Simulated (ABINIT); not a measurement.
# Sn2Pt (Fm-3m) in ABINIT: reference runs, part 2 of 2

ABINIT 10.8.3 (patched build).

## (3) Single point, PBE

Input file run.py:

```python
import json, os
import numpy as np
from ase.units import GPa
from ase.calculators.abinit import Abinit, AbinitProfile
from ase.io import read

atoms = read('Sn2Pt.xyz')

profile = AbinitProfile(command='abinit', pp_paths=[os.path.abspath('pseudos')])
params = dict(
    pps='pawxml', xc='PBE',
    ecut=598.6505,
    pawecutdg=1197.301,
    kptopt=1,
    ngkpt=[7, 7, 7],
    nshiftk=1,
    shiftk=[0.0, 0.0, 0.0],
    ixc=11,
    nband=23,
    occopt=3,
    tsmear=0.05,
    nstep=100,
    tolvrs=1e-09,
    prtwf=0,
    prtden=0,
)

atoms.calc = Abinit(profile=profile, directory='run', **params)
energy = atoms.get_potential_energy()
forces = atoms.get_forces()
stress = atoms.get_stress()
print(f'energy {energy:.6f} eV')
print('forces (eV/A)')
print(np.round(forces, 5))
print('stress (GPa, Voigt, tension positive)', np.round(stress / GPa, 4))
json.dump(dict(energy=energy, forces=forces.tolist(), stress=stress.tolist(), cell=atoms.cell.tolist(), frac=atoms.get_scaled_positions(wrap=False).tolist()), open('results.json', 'w'))
```

Input file Sn2Pt.xyz:

```xyz
3
Lattice="0.0000000000 3.2125000000 3.2125000000 3.2125000000 0.0000000000 3.2125000000 3.2125000000 3.2125000000 0.0000000000" Properties=species:S:1:pos:R:3 pbc="T T T"
Pt     0.0000000000      0.0000000000      0.0000000000
Sn     4.8187500000      4.8187500000      4.8187500000
Sn     1.6062500000      1.6062500000      1.6062500000
```

Potentials or basis: JTH PAW PBE v2.0.

Run with:

```console
python run.py
```

What it wrote:

```text
energy -4530.604028 eV
forces (eV/A)
[[-0. -0.  0.]
 [-0. -0.  0.]
 [ 0.  0. -0.]]
stress (GPa, Voigt, tension positive) [-6.4247 -6.4247 -6.4247  0.      0.      0.    ]
```

abinit.in:

```text
ecut 598.6505 eV
ixc 11
kptopt 1
natom 3
nband 23
ngkpt
7 7 7
nshiftk 1
nsppol 1
nstep 100
occopt 3
pawecutdg 1197.301 eV
prtden 0
prtwf 0
shiftk
0.0 0.0 0.0
tolvrs 1e-09
tsmear 0.05 eV
#Definition of the unit cell
acell
1.00000000000000 1.00000000000000 1.00000000000000 Angstrom
rprim
0.00000000000000 3.21250000000000 3.21250000000000
3.21250000000000 0.00000000000000 3.21250000000000
3.21250000000000 3.21250000000000 0.00000000000000
chkprim 0 # Allow non-primitive cells
#Definition of the atom types
ntypat 2
znucl 50 78
#Enumerate different atomic species
typat
 2 1 1
pseudos "./pseudos/Sn.GGA_PBE-JTH.xml,
./pseudos/Pt.GGA_PBE-JTH.xml"
#Definition of the atoms
xcart
0.00000000000000 0.00000000000000 0.00000000000000
9.10611776887670 9.10611776887670 9.10611776887670
3.03537258962557 3.03537258962557 3.03537258962557
chkexit 1 # abinit.exit file in the running directory terminates after the current SCF
```

abinit.abo:

```text
.Version 10.8.3 of ABINIT
 Symmetries : space group Fm -3 m (#225); Bravais cF (face-center cubic)
================================================================================
 Values of the parameters that define the memory need of the present run
     intxc =       0    ionmov =       0      iscf =      17    lmnmax =      18
     lnmax =       6     mgfft =      40  mpssoang =       3    mqgrid =    3001
     natom =       3  nloc_mem =       2    nspden =       1   nspinor =       1
    nsppol =       1      nsym =      48    n1xccc =       1    ntypat =       2
    occopt =       3   xclevel =       2
       mpw =        2218          nfft =       64000          nkpt =          20
 PAW method is used; the additional fine FFT grid is defined by:
   mgfftf=        54    nfftf =    157464
================================================================================
================================================================================

--------------------------------------------------------------------------------
------------- Echo of variables that govern the present computation ------------
--------------------------------------------------------------------------------
 -outvars: echo values of preprocessed input variables --------
            acell      1.8897261259E+00  1.8897261259E+00  1.8897261259E+00 Bohr
              amu      1.18710000E+02  1.95080000E+02
          chkexit           1
          chkprim           0
             ecut      2.20000001E+01 Hartree
              ixc          11
         kptrlatt        7    0    0      0    7    0      0    0    7
          kptrlen      6.00973112E+01
            natom           3
            nband          23
            ngfft          40      40      40
          ngfftdg          54      54      54
             nkpt          20
            nstep         100
             nsym          48
           ntypat           2
           occopt           3
        pawecutdg      4.40000002E+01 Hartree
         pawxcdev           0
           prtden           0
            prtwf           0
            rprim      0.0000000000E+00  3.2125000000E+00  3.2125000000E+00
                       3.2125000000E+00  0.0000000000E+00  3.2125000000E+00
                       3.2125000000E+00  3.2125000000E+00  0.0000000000E+00
          spgroup         225
           tolvrs      1.00000000E-09
           tsmear      1.83746611E-03 Hartree
            typat      2  1  1
           useylm           1
           xangst      0.0000000000E+00  0.0000000000E+00  0.0000000000E+00
                       4.8187500000E+00  4.8187500000E+00  4.8187500000E+00
                       1.6062500000E+00  1.6062500000E+00  1.6062500000E+00
            xcart      0.0000000000E+00  0.0000000000E+00  0.0000000000E+00
                       9.1061177692E+00  9.1061177692E+00  9.1061177692E+00
                       3.0353725897E+00  3.0353725897E+00  3.0353725897E+00
             xred      0.0000000000E+00  0.0000000000E+00  0.0000000000E+00
                       7.5000000000E-01  7.5000000000E-01  7.5000000000E-01
                       2.5000000000E-01  2.5000000000E-01  2.5000000000E-01
            znucl       50.00000   78.00000
[... 163 lines left out ...]
    2     -0.00000000000000    -0.00000000000000     0.00000000000000
    3      0.00000000000000     0.00000000000000    -0.00000000000000
 frms,max,avg= 3.7226147E-29 7.9441829E-29   0.000E+00  0.000E+00  0.000E+00 e/A
 length scales=  1.889726125908  1.889726125908  1.889726125908 bohr
              =  1.000000000000  1.000000000000  1.000000000000 angstroms
 Fermi (or HOMO) energy (hartree) =   0.29318   Average Vxc (hartree)=  -0.39609
 Eigenvalues (hartree) for nkpt=  20  k points:
 kpt#   1, nband= 23, wtk=  0.00292, kpt=  0.0000  0.0000  0.0000 (reduced coord)
  -0.51678   -0.51678   -0.51306   -0.51306   -0.51306   -0.50775   -0.50775   -0.50775
  -0.50346   -0.50346   -0.14463    0.09446    0.09446    0.09446    0.15596    0.15596
   0.18493    0.37865    0.37865    0.37865    0.39123    0.39123    0.39123
      occupation numbers for kpt#   1
   2.00000    2.00000    2.00000    2.00000    2.00000    2.00000    2.00000    2.00000
   2.00000    2.00000    2.00000    2.00000    2.00000    2.00000    2.00000    2.00000
   2.00000    0.00000    0.00000    0.00000    0.00000    0.00000    0.00000
 prteigrs : prtvol=0 or 1, do not print more k-points.

--- !EnergyTerms
iteration_state     : {dtset: 1, }
comment             : Components of total free energy in Hartree
kinetic             :  3.12272658976170E+01
hartree             :  5.18658919810290E+01
xc                  : -1.66253269276903E+01
Ewald energy        : -1.28979700265100E+02
psp_core            :  7.07712174624810E+00
local_psp           : -1.45296950091110E+02
PAW spherical_terms :  3.42353946422515E+01
internal            : -1.66496303016755E+02
'-kT*entropy'       : -3.24054064236181E-04
total_energy        : -1.66496627070819E+02
total_energy_eV     : -4.53060402787711E+03
...

--- !EnergyTermsDC
iteration_state     : {dtset: 1, }
comment             : '"Double-counting" decomposition of free energy'
band_energy         : -8.09620985978483E+00
Ewald energy        : -1.28979700265100E+02
psp_core            :  7.07712174624810E+00
xc_dc               : -5.60127846985979E+01
PAW spherical_terms :  1.95152585515235E+01
internal            : -1.66496314525711E+02
'-kT*entropy'       : -3.24054064236181E-04
total_energy_dc     : -1.66496638579775E+02
total_energy_dc_eV  : -4.53060434105177E+03
...

--- !EnergyTermsWithPAWCore
iteration_state     : {dtset: 1, }
comment             : 'Components of total free energy, including PAW core contributions'
Total energy        : -3.07684639013793E+04
Total energy DC     : -3.07684639128883E+04
Total energy (eV)   : -8.37252555415955E+05
Total energy DC (eV): -8.37252555729130E+05
...

 Cartesian components of stress tensor (hartree/bohr^3)
  sigma(1 1)= -2.18370639E-04  sigma(3 2)=  0.00000000E+00
  sigma(2 2)= -2.18370639E-04  sigma(3 1)=  0.00000000E+00
  sigma(3 3)= -2.18370639E-04  sigma(2 1)=  0.00000000E+00

-Cartesian components of stress tensor (GPa)         [Pressure=  6.4247E+00 GPa]
- sigma(1 1)= -6.42468602E+00  sigma(3 2)=  0.00000000E+00
- sigma(2 2)= -6.42468602E+00  sigma(3 1)=  0.00000000E+00
- sigma(3 3)= -6.42468602E+00  sigma(2 1)=  0.00000000E+00

== END DATASET(S) ==============================================================
================================================================================

 -outvars: echo values of variables after computation  --------
            acell      1.8897261259E+00  1.8897261259E+00  1.8897261259E+00 Bohr
           etotal     -1.6649663858E+02
            fcart     -1.8769783911E-31 -1.8769783911E-31  1.5882124848E-31
                      -1.3571997597E-30 -3.1764249696E-31  2.8876590633E-32
                       1.5448975988E-30  5.0534033607E-31 -1.8769783911E-31
            rprim      0.0000000000E+00  3.2125000000E+00  3.2125000000E+00
                       3.2125000000E+00  0.0000000000E+00  3.2125000000E+00
                       3.2125000000E+00  3.2125000000E+00  0.0000000000E+00
           strten     -2.1837063938E-04 -2.1837063938E-04 -2.1837063938E-04
                       0.0000000000E+00  0.0000000000E+00  0.0000000000E+00
           xangst      0.0000000000E+00  0.0000000000E+00  0.0000000000E+00
                       4.8187500000E+00  4.8187500000E+00  4.8187500000E+00
                       1.6062500000E+00  1.6062500000E+00  1.6062500000E+00
             xred      0.0000000000E+00  0.0000000000E+00  0.0000000000E+00
                       7.5000000000E-01  7.5000000000E-01  7.5000000000E-01
                       2.5000000000E-01  2.5000000000E-01  2.5000000000E-01
 Calculation completed.
```

Results:

```yaml
Free_energy: -4530.6043 eV
Pressure: 6.4 GPa
Band_gap_on_the_k_mesh: none (metal or under the smearing width)
Valence_electrons_inside_the_program's_atomic_spheres: Pt 8.70; Sn 11.98
```

## (4) Single point, PBE (atoms moved at random, drawn with an rms of 0.05 Å)

Input file run.abi:

```
# Pseudopotentials
pp_dirpath "./"
pseudos "Pt.GGA_PBE-JTH.xml, Sn.GGA_PBE-JTH.xml"

# Structure
acell 3*1.0
rprim
     0.0000000000     6.0707451754     6.0707451754
     6.0707451754     0.0000000000     6.0707451754
     6.0707451754     6.0707451754     0.0000000000
ntypat 2
znucl 78 50
natom 3
typat 1 2 2
xred
     0.0039900000    -0.0022060000    -0.0079200000
     0.7475320000     0.7448380000     0.7577600000
     0.2481100000     0.2405270000     0.2606570000
chkprim 0
chksymtnons 0
tolsym 1.0e-6

# Plane-wave basis
ecut 22.0
pawecutdg 44.0

# k points
kptopt 1
ngkpt 7 7 7
nshiftk 1
shiftk 0.0 0.0 0.0

# Exchange and correlation
ixc 11

# Bands and occupations
nband 23
occopt 3
tsmear 0.05 eV

# SCF cycle
nstep 100
tolvrs 1.0e-9

# Output
iomode 3
prtwf 0
prteig 0
prtebands 0
enunit 1
prtden 1
prtvha 1
prtvclmb 1
prtpot 1
```

Potentials or basis: JTH PAW PBE v2.0.

Run with:

```console
abinit run.abi > log 2>&1
```

run.abo:

```text
.Version 10.8.3 of ABINIT
 Symmetries : space group P1 (#  1); Bravais aP (primitive triclinic)
================================================================================
 Values of the parameters that define the memory need of the present run
     intxc =       0    ionmov =       0      iscf =      17    lmnmax =      18
     lnmax =       6     mgfft =      40  mpssoang =       3    mqgrid =    3001
     natom =       3  nloc_mem =       2    nspden =       1   nspinor =       1
    nsppol =       1      nsym =       1    n1xccc =       1    ntypat =       2
    occopt =       3   xclevel =       2
       mpw =        2218          nfft =       64000          nkpt =         172
 PAW method is used; the additional fine FFT grid is defined by:
   mgfftf=        54    nfftf =    157464
================================================================================
================================================================================

--------------------------------------------------------------------------------
------------- Echo of variables that govern the present computation ------------
--------------------------------------------------------------------------------
 -outvars: echo values of preprocessed input variables --------
            acell      1.0000000000E+00  1.0000000000E+00  1.0000000000E+00 Bohr
              amu      1.95080000E+02  1.18710000E+02
          chkprim           0
      chksymtnons           0
             ecut      2.20000000E+01 Hartree
           enunit           1
                       outvar_i_n : Printing only first  50 k-points.
              ixc          11
                       outvar_i_n : Printing only first  50 k-points.
         kptrlatt        7    0    0      0    7    0      0    0    7
          kptrlen      6.00973111E+01
            natom           3
            nband          23
            ngfft          40      40      40
          ngfftdg          54      54      54
             nkpt         172
            nstep         100
             nsym           1
           ntypat           2
                       prtocc : prtvol=0, do not print more k-points.
           occopt           3
        pawecutdg      4.40000000E+01 Hartree
         pawxcdev           0
        prtebands           0
           prteig           0
           prtpot           1
         prtvclmb           1
           prtvha           1
            prtwf           0
[... 191 lines left out ...]
 -14.06385  -14.06375  -13.96235  -13.96205  -13.96176  -13.81795  -13.81755  -13.81725
 -13.70077  -13.70076   -3.93689    2.54433    2.56517    2.58007    4.23699    4.23718
   5.04670   10.25858   10.28428   10.29076   10.63171   10.64640   10.70383
 prteigrs : prtvol=0 or 1, do not print more k-points.

--- !EnergyTerms
iteration_state     : {dtset: 1, }
comment             : Components of total free energy in Hartree
kinetic             :  3.12280134600239E+01
hartree             :  5.18835008517321E+01
xc                  : -1.66256714974350E+01
Ewald energy        : -1.28959131222990E+02
psp_core            :  7.07712176051281E+00
local_psp           : -1.45336675094266E+02
PAW spherical_terms :  3.42371893190738E+01
internal            : -1.66495652423348E+02
'-kT*entropy'       : -3.29365219487327E-04
total_energy        : -1.66495981788568E+02
total_energy_eV     : -4.53058646885254E+03
...

--- !EnergyTermsDC
iteration_state     : {dtset: 1, }
comment             : '"Double-counting" decomposition of free energy'
band_energy         : -8.09858809556671E+00
Ewald energy        : -1.28959131222990E+02
psp_core            :  7.07712176051281E+00
xc_dc               : -5.60303007610950E+01
PAW spherical_terms :  1.95152332164153E+01
internal            : -1.66495665102723E+02
'-kT*entropy'       : -3.29365219487327E-04
total_energy_dc     : -1.66495994467943E+02
total_energy_dc_eV  : -4.53058681387590E+03
...

--- !EnergyTermsWithPAWCore
iteration_state     : {dtset: 1, }
comment             : 'Components of total free energy, including PAW core contributions'
Total energy        : -3.07684632560970E+04
Total energy DC     : -3.07684632687764E+04
Total energy (eV)   : -8.37252537856931E+05
Total energy DC (eV): -8.37252538201954E+05
...

 Cartesian components of stress tensor (hartree/bohr^3)
  sigma(1 1)= -2.22843658E-04  sigma(3 2)=  6.05512556E-07
  sigma(2 2)= -2.22385806E-04  sigma(3 1)=  1.09583356E-05
  sigma(3 3)= -2.22161933E-04  sigma(2 1)= -1.14512684E-05

-Cartesian components of stress tensor (GPa)         [Pressure=  6.5451E+00 GPa]
- sigma(1 1)= -6.55628678E+00  sigma(3 2)=  1.78147944E-02
- sigma(2 2)= -6.54281632E+00  sigma(3 1)=  3.22405366E-01
- sigma(3 3)= -6.53622974E+00  sigma(2 1)= -3.36907947E-01

== END DATASET(S) ==============================================================
================================================================================

 -outvars: echo values of variables after computation  --------
            acell      1.0000000000E+00  1.0000000000E+00  1.0000000000E+00 Bohr
           etotal     -1.6649599447E+02
            fcart      6.1845747426E-03  5.4790905695E-03 -5.6916942073E-03
                      -3.1814828379E-03 -1.3856049461E-03  1.4064739619E-03
                      -3.0030919047E-03 -4.0934856234E-03  4.2852202454E-03
            rprim      0.0000000000E+00  6.0707451754E+00  6.0707451754E+00
                       6.0707451754E+00  0.0000000000E+00  6.0707451754E+00
                       6.0707451754E+00  6.0707451754E+00  0.0000000000E+00
           strten     -2.2284365819E-04 -2.2238580649E-04 -2.2216193315E-04
                       6.0551255572E-07  1.0958335647E-05 -1.1451268357E-05
           xangst     -3.2529774978E-02 -1.2625124992E-02  5.7310999961E-03
                       4.8270960718E+00  4.8357505468E+00  4.7942386218E+00
                       1.6100535989E+00  1.6344139864E+00  1.5697463614E+00
             xred      3.9900000000E-03 -2.2060000000E-03 -7.9200000000E-03
                       7.4753200000E-01  7.4483800000E-01  7.5776000000E-01
                       2.4811000000E-01  2.4052700000E-01  2.6065700000E-01
 Calculation completed.
```

Results:

```
Free energy                                           : -4530.5868 eV
Pressure                                              : 6.5 GPa
Largest force                                         : 0.516 eV/Å
Band gap on the k mesh                                : none (metal or under the smearing width)
Valence electrons inside the program's atomic spheres : Pt 8.71; Sn 11.97, 11.98
```

Forces in eV/Å, atoms in the order of the input:
```
Pt   0.318  0.282 -0.293
Sn  -0.164 -0.071  0.072
Sn  -0.154 -0.210  0.220
```

Stress tensor (GPa, compression positive):
```
 6.56  0.34 -0.32
 0.34  6.54 -0.02
-0.32 -0.02  6.54
```

Spin-orbit coupling is left out, which matters for the levels of Pt.
